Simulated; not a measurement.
**Random displacements in ZrPbO3**

Method: DFT PBEsol, scalar-relativistic, plane waves, PAW. Cutoff 420 eV, Γ-centred 8×8×8 k-points, Gaussian smearing of 0.05 eV. Spin–orbit coupling is left out, which matters for the heavy elements here. No spin polarisation. Energies are free energies at this smearing, counted from the undisturbed cell; pressure is positive in compression.

The starting cell (relaxed at this level; it needn't be the usual structure):

```yaml
crystal:
  lattice:
    - [4.14129, 0.00000, 0.00000]
    - [0.00000, 4.14129, 0.00000]
    - [0.00000, 0.00000, 4.14129]
  atoms:
    - { symbol: Zr, position: [0.00000, 0.00000, 0.00000] }
    - { symbol: Pb, position: [0.50000, 0.50000, 0.50000] }
    - { symbol: O, position: [0.50000, 0.00000, 0.00000] }
    - { symbol: O, position: [0.00000, 0.00000, 0.50000] }
    - { symbol: O, position: [0.00000, 0.50000, 0.00000] }
```

The atoms are displaced (Å, in the unstrained cell):

```csv
atom,ux,uy,uz
Zr1,0.043,-0.008,-0.006
Pb2,-0.038,0.044,0.054
O3,0.001,-0.016,0.006
O4,-0.018,-0.027,-0.015
O5,0.012,0.007,-0.039
```

Strain (Voigt, engineering shear): (0.0121, -0.0129, 0.0114, -0.0332, 0.0052, -0.0009).

(1) What are the energy change, the stress and the forces?

Results:

(1) ΔE = 9.8 meV/atom; stress (xx, yy, zz, yz, xz, xy; compression positive) (-3.12, 2.52, -3.25, 2.15, -0.41, 0.00) GPa; gap on the mesh 2.17 eV.
```
atom Fx (eV/Å) Fy Fz
 Zr1      -0.43   0.29   0.13
 Pb2       0.09   0.09   0.06
  O3       0.22  -0.03  -0.15
  O4       0.08  -0.03   0.11
  O5       0.03  -0.32  -0.15
```

Symmetry holds off the tilts and polar distortions that many cubic perovskites undergo.

Cost: 1 run of about 1.3 core-minutes, on Intel Xeon Processor @ 2.50GHz (Skylake/Cascade Lake) (shared hosts).